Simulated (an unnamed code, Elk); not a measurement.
**MgTe: computed DOS**

```xyz
4
Lattice="4.5400 0.0000 0.0000 -2.2700 3.9318 0.0000 0.0000 0.0000 7.3950" Properties=species:S:1:pos:R:3 pbc="T T T"
Mg    0.0000    2.6212    0.0000
Mg    2.2700    1.3106    3.6975
Te    0.0000    2.6212    2.7361
Te    2.2700    1.3106    6.4336
```

The cell is COD entry 1538744, as deposited and not checked against the literature; nothing was relaxed.

No spin–orbit coupling, which matters for the heavy atoms here.

Method: Elk 11.2.3 with local patches, DFT, PBE, all-electron APW+lo, Dirac cores, scalar-relativistic bands.

Settings: a Γ-centred 7×7×4 k mesh, Fermi–Dirac smearing of 0.0544 eV, R·Kmax = 8 on the mean sphere radius, lmax = 10, no spin polarisation; local orbitals for empty d or f shells were added to the species files; the unnamed code's LAPW agrees with Elk's plain run of this crystal within 0.15 eV in the gap (where the two part, Elk's levels and gaps are left out).

**Question.** Which of the resolved shells contributes most in the top eV of the valence band?

**Answer.** Te p, with 51 % of all states there; Mg p follows with 4 %.

**Question.** Tabulate the density of states.

**Answer.** States per eV and cell, averaged over 0.6 eV, from -10.8 to 6.9 eV, with energies (bin centres) from the valence-band top; empty bins are left out. The partial columns, the largest 5 alone, are parts inside the muffin-tin spheres by angular momentum, or the part between the spheres (interstitial), summed over atoms of an element.
```
E (eV)  total  interstitial  Te p  Te s  Mg s  Mg p
 -10.6   0.08          0.03  0.00  0.06  0.00  0.00
 -10.0   2.99          0.80  0.00  2.11  0.04  0.02
  -9.4   3.85          0.96  0.00  2.82  0.02  0.03
  -3.7   0.02          0.01  0.01  0.00  0.00  0.00
  -3.1   3.47          1.89  1.14  0.03  0.35  0.03
  -2.5   2.59          1.38  0.89  0.05  0.22  0.04
  -1.9   2.53          1.32  1.01  0.03  0.07  0.09
  -1.3   4.26          2.08  1.90  0.02  0.05  0.17
  -0.8   6.05          2.69  3.02  0.01  0.03  0.23
  -0.2   1.82          0.75  0.98  0.00  0.00  0.05
   0.4   0.01          0.01  0.01  0.00  0.00  0.00
   2.7   0.01          0.01  0.00  0.00  0.00  0.00
   3.3   1.37          0.96  0.06  0.08  0.13  0.05
   3.9   4.29          2.94  0.27  0.21  0.41  0.17
   4.4   2.45          1.65  0.21  0.07  0.22  0.10
   5.0   4.05          2.77  0.36  0.08  0.26  0.22
   5.6   3.14          2.19  0.25  0.03  0.09  0.26
   6.2   3.81          2.61  0.33  0.04  0.10  0.32
   6.8   3.46          2.34  0.37  0.04  0.08  0.25
```

Wall time of the runs with 4 atoms in the input: unnamed code, 1.7 min on one thread (processor not recorded). The unnamed code was a development build.
